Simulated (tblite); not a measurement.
## LiCl: one setting at a time in tblite

Simulated with tblite 0.8.0. This is a test of settings. The cell began as a measured structure and was relaxed with r2SCAN in plane waves (unnamed code). All runs are without spin polarisation.

It is cubic, Fm-3m (No. 225); conventional cell a = 5.112 Å, 16.70 Å³ an atom. Around Li lie 6 Cl at 2.56 Å; around Cl lie 6 Li at 2.56 Å.

The base run uses GFN1-xTB on a cluster of 64 atoms.

```python
import json
from ase import Atoms
from ase.build import make_supercell
from ase.units import Bohr, GPa, Hartree
from tblite.interface import Calculator

atoms = Atoms(['Li', 'Cl'],
              cell=[[-0.0, 2.556025, 2.556025], [2.556025, 0.0, 2.556025], [2.556025, 2.556025, 0.0]],
              scaled_positions=[[-0.0, 0.0, 0.0], [0.5, 0.5, 0.5]],
              pbc=True)
cluster = make_supercell(atoms, [[-2, 2, 2], [2, -2, 2], [2, 2, -2]])
calc = Calculator('GFN1-xTB', cluster.numbers, cluster.positions / Bohr, lattice=cluster.cell[:] / Bohr, periodic=cluster.pbc)
calc.set('temperature', 0.02 / Hartree)
calc.set('max-iter', 150)
res = calc.singlepoint()
levels = res.get('orbital-energies') * Hartree
nv = round(res.get('orbital-occupations').sum() / 2)
cells = len(cluster) // len(atoms)
out = {'energy_per_cell': res.get('energy') * Hartree / cells, 'homo': levels[nv - 1], 'lumo': levels[nv],
       'stress': (-res.get('virial') * Hartree / cluster.get_volume() / GPa).tolist(), 'charges': res.get('charges')[:len(atoms)].tolist(), 'electrons': 2 * nv / cells}
json.dump(out, open('results.json', 'w'))
for key, value in out.items():
    print(key, value)
```

Command: `python run.py`. It took 7.2 s on 1 thread of Arm Neoverse N1 (shared host), peak memory 0.12 GiB.

It converged with a gap of 4.19 eV and a pressure of -3.47 GPa (positive in compression). xTB was fitted to molecules, so gaps, charges and pressures of solids can be far off.

Each further run moved one setting: mixer-damping (damping of the charge mixer); method (Hamiltonian); temperature (electronic temperature in eV); max-iter (limit on cycles); cluster (size of the cluster in conventional cells). Changes are from the base run, which isn't itself converged in every setting; energies of another Hamiltonian, functional, basis or charge aren't compared, and those at a high electronic temperature are mostly its entropy term.

```tsv
setting	how it ended	gap change (eV)	energy change (meV/atom)	pressure change (GPa)	time (s)
mixer-damping = 0.1	converged	0.00	0.0	0.00	7.2
method = IPEA1-xTB	converged	4.78	–	-6.23	6.5
temperature = 0.001	converged	0.00	0.0	0.00	7.2
max-iter = 5 (poor on purpose)	not converged	–	–	–	7.2
cluster = 1x1x1 (poor on purpose)	converged	-0.46	280.9	7.29	1.8
```

mixer-damping = 0.1 changes nothing that matters here. temperature = 0.001 changes nothing that matters here. With max-iter = 5 the cycle ended unconverged.

The end of the log, shortened, for max-iter = 5:

```
------------------------------------------------------------
  cycle        total energy    energy error   density error
------------------------------------------------------------
      1     -152.0231376396  -1.5173297E+02   5.4745738E-01
      2     -152.0667833811  -4.3645741E-02   3.2547761E-01
      3     -152.0722012583  -5.4178772E-03   2.0271594E-02
      4     -152.0745139512  -2.3126929E-03   1.1747427E-03
      5     -152.0745231087  -9.1575352E-06   3.6853044E-05
------------------------------------------------------------
 total:                                   6.132 sec
tblite.exceptions.TBLiteRuntimeError: SCF not converged in 5 cycles
```
